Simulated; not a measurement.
**MgH6Br2N2: field gradients at two levels of theory**

Cell: a Materials Project structure (computed, not necessarily an observed phase).

Space group Pnma (No. 62); a = 6.0121, b = 8.0468, c = 12.0061 Å.

| site | Wyckoff | site symmetry | x | y | z |
| --- | --- | --- | --- | --- | --- |
| Mg | 4c | .m. | 0.5010 | 0.7500 | 0.4999 |
| H5 | 4c | .m. | 0.2918 | 0.7500 | 0.7044 |
| H9 | 8d | 1 | 0.1358 | 0.8511 | 0.6150 |
| H17 | 4c | .m. | 0.9137 | 0.7500 | 0.3984 |
| H21 | 8d | 1 | 0.7392 | 0.8506 | 0.3184 |
| Br | 8d | 1 | 0.2217 | 0.9992 | 0.8868 |
| N37 | 4c | .m. | 0.2392 | 0.7500 | 0.6230 |
| N41 | 4c | .m. | 0.7519 | 0.7500 | 0.3709 |

One atom of each set is listed.

First run. The numbers come from a DFT calculation (PBE, plane waves and PAW, scalar-relativistic, 420 eV cutoff, Γ-centred 5×4×3 k-points, Fermi–Dirac smearing 0.02 eV).

| site | V_zz (10²¹ V/m²) | η |
| --- | --- | --- |
| Mg | -3.48 | 0.07 |
| H5 | 3.38 | 0.07 |
| H9 | 3.32 | 0.09 |
| H17 | 3.39 | 0.07 |
| H21 | 3.32 | 0.09 |
| Br | -10.13 | 0.24 |
| N37 | -6.00 | 0.02 |
| N41 | -5.90 | 0.02 |

Second run. The same atoms and settings, except that the functional is r2SCAN and the cutoff is 500 eV.

Q: Given the first result, estimate the second.

A: 

```tsv
site	V_zz	η	change of V_zz
Mg	-3.52	0.06	-0.04
H5	3.32	0.08	-0.06
H9	3.27	0.09	-0.05
H17	3.33	0.07	-0.06
H21	3.26	0.09	-0.06
Br	-9.35	0.26	+0.78
N37	-6.30	0.02	-0.30
N41	-6.18	0.02	-0.28
```

The largest change of V_zz is on Br, from -10.13 to -9.35. In per cent, |V_zz| changes by +1 on Mg, -2 on H, -8 on Br, +5 on N (all sites that start above 0.5).

The lattice is static: at room temperature NH₃ may turn and average the couplings of its hydrogen.
For the second run: The largest force is 0.4 eV/Å, so the atoms aren't at the calculated equilibrium and relaxing them would move these values.

Run times: of two timed runs behind this (inputs of 44 atoms), the shorter needed 2.3 min of wall time and the longer 4.2 min, on one thread of Intel Xeon Platinum 8259CL (Skylake/Cascade Lake). Launch command: `dft run input.yaml --threads 1 --pin off --max-ram 2560MiB --backend cpu --events-out ev --progress --plain --runs-dir out`. The hosts were shared with other jobs. The program was a development build.
